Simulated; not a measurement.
## Settings compared: AlBiO3

The command:

```bash
dft run input.yaml --threads 1 --pin off --max-ram 2560MiB --backend cpu --events-out ev --progress --plain --runs-dir out
```

input.yaml:

```yaml
crystal:
  lattice:
    - [2.690899, 4.660769, 0.0]
    - [-2.690899, 4.660769, 0.0]
    - [0.0, -3.107179, 4.469714]
  atoms:
    - { symbol: Bi, position: [0.0, 0.0, 0.0] }
    - { symbol: Bi, position: [0.5, 0.5, 0.5] }
    - { symbol: O, position: [0.4907, 0.4354, 0.8743] }
    - { symbol: O, position: [0.9482, 0.4907, 0.8743] }
    - { symbol: O, position: [0.4354, 0.9482, 0.8743] }
    - { symbol: O, position: [0.4482, 0.9354, 0.3743] }
    - { symbol: O, position: [0.9354, 0.9907, 0.3743] }
    - { symbol: O, position: [0.9907, 0.4482, 0.3743] }
    - { symbol: Al, position: [0.2222, 0.2222, 0.6666] }
    - { symbol: Al, position: [0.7222, 0.7222, 0.1666] }
  symmetry: { tolerance: 0.0003 }
kpoints:
  mp_grid: { grid: [4, 4, 4], shift: [0, 0, 0] }
magnetization:
  spin_polarized: false
scf:
  occupations: { method: fermi_dirac }
hamiltonian:
  pseudopotentials: { kind: paw }
  xc: pbe
basis:
  ecutwfc: 420
output:
  forces: true
  stress: true
  eigenvalues: true
```

Origin of the cell: a database entry, scaled a little.

The smearing width isn't typed, so it takes its default of 0.1 eV.

Output of this run (shortened):

```
Warning: crystal.lattice misses the space group found at crystal.symmetry.tolerance 3.0e-4 in a digit that the deck types, which is why this is a warning: making the lattice exact moves one o […]
Pseudopotentials: kind: paw
Pseudopotential: Bi, paw, valence charge 15, recommended cutoff 420 eV (normal), Bi.paw
Pseudopotential: O, paw, valence charge 6, recommended cutoff 420 eV (normal), O.paw
Pseudopotential: Al, paw, valence charge 3, recommended cutoff 420 eV (normal), Al.paw
Functional definition: PBE
  exchange = pbe_x(kappa = kappa, mu = beta*pi^2/3)
  correlation = pbe_c(beta = beta)
Crystal: 10 atoms, lattice volume = 112.115 Å³
Basis set: ecut = 420 eV, 2151 PW (Γ), exchange–correlation on 72×72×80 points (8 copies of the dense FFT grid, shifted against one another)
Bands: 46, of which v1, the nominal top of the filled ones, is band 36 counted from 1 (35 counted from 0)
Symmetry: 6 space group operations
[… 8 lines left out …]
Initial density: superposition of atomic densities (neutral atoms: chi_scale 0, normalization atom), corrected by the library's trained network
Functional: x = pbe(κ = 0.804, μ = 0.219515), c = pbe(β = 0.066725)
SCF iter   1: F=—  HF=-29278.264153 eV  Δρ=1.30e-3  dr2=4.26e-4  defer=1
SCF iter   2: F=—  HF=-29278.264189 eV  Δρ=6.98e-4  dr2=1.48e-4  defer=1
SCF iter   3: F=—  HF=-29278.264596 eV  Δρ=2.80e-4  dr2=2.65e-5
SCF iter   4: F=—  HF=-29278.264644 eV  Δρ=3.04e-5  dr2=7.85e-7
SCF iter   5: F=-29278.264645 eV  HF=-29278.264645 eV  Δρ=8.76e-6  dr2=5.76e-8
SCF iter   6: F=-29278.264645 eV  HF=-29278.264645 eV  Δρ=1.59e-6  dr2=2.19e-9
SCF 1 converged in 6 iterations: F = -29278.264645 eV  dr2 = 2.19e-9
SCF converged after 6 iterations
Free energy (F): -29278.264645 eV
Harris-Foulkes:  -29278.264645 eV  (|F-HF|=7.46e-10)
Internal energy: -29278.264644 eV  (E = F + TS)
E sigma→0 (E₀):  -29278.264645 eV
Entropy (-TS):   -0.000000 eV (-0.000 meV/atom)
Fermi energy:    12.101388 eV
--- Per-component energies (eV) ---
  E_band       = -14.130581
  E_kinetic    = 1721.609329
  E_local      = -4338.155712  (includes V_loc(G=0)·N_el)
  E_nonlocal   = 1435.480297
  E_hartree    = 1443.911473
  E_xc         = -834.865864
  E_vxc        = -924.588475  (∫ρ·V_xc dr)
  E_paw        = -23210.705848  (= ΣΔE_a)
  E_vpaw       = -796.311114  (= ΣTr[D̂ρ^β])
  E_aug_tail   = 0.014148  (compensation charges beyond the density's cutoff)
  E_ewald      = -5495.552468
  E_smearing   = -0.000000  (= −TS)
  Σ components = -29278.264645   (vs F -29278.264645, Δ=0.00e0)
--- Forces (eV/Å), atoms counted from 1 ---
  atom   1  Bi     0.000000    -0.000000    -0.526731
  atom   2  Bi    -0.000000    -0.000000    -0.526731
  atom   3  O      0.044745     0.097560     0.240834
[… 2 lines left out …]
  atom   6  O     -0.062117    -0.087531     0.240834
  atom   7  O     -0.044745     0.097560     0.240834
  atom   8  O      0.106862    -0.010030     0.240834
  atom   9  Al    -0.000000    -0.000000    -0.195771
  atom  10  Al    -0.000000    -0.000000    -0.195771
  max |Σ_I F_I| component: 2.07e-7 eV/Å
--- Stress (GPa, compression-positive) ---
        5.275012       0.000000      -0.000000
        0.000000       5.275012       0.000000
        0.000000       0.000000       7.070545
  P = ⅓ Tr σ = 5.8735 GPa (58.735 kbar)
```

The same input was run again with these changes:

1. `scf.occupations.width` default → 0.3; `basis.ecutrho_ratio` default → 12; `kpoints.mp_grid.grid` [4, 4, 4] → [3, 3, 3]
2. `scf.algorithm` default → density_mixing; `scf.mixing.algorithm` default → msr1; `scf.mixing.beta` default → 0.2
3. `scf.initial_density.chi_scale` default → 0.0; `scf.mixing.algorithm` default → anderson; `scf.mixing.beta` default → 0.5; `scf.mixing.ndim` default → 16
4. `scf.convergence.dr2_threshold` default → -1.0e-06; `scf.max_iter` default → 80

| run | end | SCF iterations | P (GPa) | max force component (eV/Å) | moment (μB) | ΔE(σ→0) (meV/atom) |
| --- | --- | --- | --- | --- | --- | --- |
| base | converged | 6 | 5.87 | 0.527 | – | 0 |
| 1 | converged | 6 | 5.81 | 0.560 | – | -1.02 |
| 2 | converged | 8 | 5.87 | 0.527 | – | 0.00 |
| 3 | converged | 9 | 5.87 | 0.527 | – | 0.00 |
| 4 | input refused | 0 | – | – | – | – |

Energies are compared only where functional, datasets, charge and starting cell are the same.

Caveats of the base run: no spin-orbit coupling, though heavy elements are present.

Run 1: wide smearing.

The base run took 6 s on 1 thread of Arm Neoverse V1, with other jobs on the host, peak memory 0.34 GiB, from the program's own first density.
